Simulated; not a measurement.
Runs of the program on ZrS. The structure is cubic, space group Fm-3m (No. 225). Conventional cell: a = 5.250 Å, b = 5.250 Å, c = 5.250 Å, α = 90.00°, β = 90.00°, γ = 90.00°. Zr (site symmetry m-3m) is surrounded by 6 S at 2.62 Å. Around S (site symmetry m-3m) lie 6 Zr at 2.62 Å.

| level | gap on the mesh (eV) | pressure (GPa) | relaxed volume (Å³/atom) |
| --- | --- | --- | --- |
| BLYP+D3(BJ) | none | 0.0 | 17.37 |
| BLYP+D4 | none | 0.0 | (b) |
| revPBE | none | 0.0 | 18.11 |
| BLYP | none | 0.0 | 18.88 |
| RPBE | none | 0.0 | (a) |

Alike in all rows: task relaxation of cell and atoms; potentials or basis built-in PAW; no spin polarisation; cell relaxed; k mesh 9 × 9 × 9; cutoff (eV) 420; smearing fermi-dirac 0.05 eV.

Fill in the values left out.

(a) 18.21; (b) 18.00.

Caveats: the plane-wave basis is chosen anew once the cell has moved, so the energies of steps on either side of that aren't comparable; the PAW data sets come from PBE, with cores solved anew for the run's functional, which leaves a small shift of forces and pressure; pairwise dispersion overbinds metals, which lowers pressure and volume (some runs).

A k mesh can miss the band edges, and the runs leave out spin-orbit coupling on Zr.

A gap of «none» marks a metal or a gap under the smearing width.

Runs at the PBE level aren't shown here.

Wall-clock times with 2 atoms in the input: revPBE cell relaxation, 3.9 s; BLYP+D4 cell relaxation, 4 s; BLYP+D3(BJ) cell relaxation, 4.4 s; RPBE cell relaxation, 4.5 s; BLYP cell relaxation, 5 s. They ran on 2 threads of Arm Neoverse V1. This isn't a like-for-like benchmark. The hosts were shared with other jobs. The program was a development build.
